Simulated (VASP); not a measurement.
# InAs: band structure with PBE

Crystal: InAs.

```
In As
1.0
     4.31140    0.00000    0.00000
    -2.15570    3.73378    0.00000
     0.00000    0.00000    7.08879
In As
2 2
Direct
  0.33333 0.66667 0.00059
  0.66667 0.33333 0.50059
  0.33333 0.66667 0.37491
  0.66667 0.33333 0.87491
```

Measurements of this composition are mostly on another form, of space group No. 216.

```json
{"Program": "VASP 6.6.1", "Task": "band structure", "Functional": "PBE", "Potentials or basis": "VASP PAW PBE potentials, release 64 (In_d, As)", "Cutoff": "520 eV", "k mesh": "7 × 7 × 4", "Occupations": "fermi-dirac, width 0.05 eV", "Spin": "no spin polarisation", "Further INCAR settings": "ALGO = Normal; EDIFF = 1e-06"}
```

| Property | Result |
| --- | --- |
| Pressure | 2.0 GPa |
| Largest force | 0.009 eV/Å |
| Band gap along the path | none (metal or under the smearing width) |

Forces in eV/Å, atoms in the order of the input:
```
In   0.000  0.000  0.009
In   0.000  0.000  0.009
As   0.000  0.000 -0.009
As   0.000  0.000 -0.009
```

Levels at the corners of the path, in eV from the Fermi level:
```
point  band 14  band 15  band 16  band 17  band 18  band 19  band 20  band 21  band 22
    Γ    -1.03    -1.03    -0.37    -0.12    -0.02    -0.02     0.65     3.72     3.72
    M    -5.01    -3.39    -2.27    -1.91    -1.01     1.60     2.00     3.58     4.59
    M    -5.01    -3.39    -2.27    -1.91    -1.01     1.60     2.00     3.58     4.59
    K    -5.36    -3.72    -2.49    -2.49    -2.27     2.53     3.98     3.98     5.84
    K    -5.36    -3.72    -2.49    -2.49    -2.27     2.53     3.98     3.98     5.84
    Γ    -1.03    -1.03    -0.37    -0.12    -0.02    -0.02     0.65     3.72     3.72
    Γ    -1.03    -1.03    -0.37    -0.12    -0.02    -0.02     0.65     3.72     3.72
    A    -3.74    -0.58    -0.58    -0.58    -0.58     1.18     1.18     4.35     4.35
    A    -3.74    -0.58    -0.58    -0.58    -0.58     1.18     1.18     4.35     4.35
    L    -5.69    -1.83    -1.83    -1.73    -1.73     1.36     1.36     3.11     3.11
    L    -5.69    -1.83    -1.83    -1.73    -1.73     1.36     1.36     3.11     3.11
    H    -5.68    -3.12    -3.12    -1.45    -1.45     2.07     2.07     4.55     4.55
    H    -5.68    -3.12    -3.12    -1.45    -1.45     2.07     2.07     4.55     4.55
    A    -3.74    -0.58    -0.58    -0.58    -0.58     1.18     1.18     4.35     4.35
    L    -5.69    -1.83    -1.83    -1.73    -1.73     1.36     1.36     3.11     3.11
    M    -5.01    -3.39    -2.27    -1.91    -1.01     1.60     2.00     3.58     4.59
    K    -5.36    -3.72    -2.49    -2.49    -2.27     2.53     3.98     3.98     5.84
    H    -5.68    -3.12    -3.12    -1.45    -1.45     2.07     2.07     4.55     4.55
```

It took 2.8 min on 1 thread of Intel(R) Xeon(R) Platinum 8488C (Sapphire Rapids), with other jobs on the host, peak memory 0.26 GiB.

Caveat: spin-orbit coupling is left out, which moves the levels of the heavy elements; this crystal is a semiconductor, whose small gap the functional closes, so the metal is an error of the method.
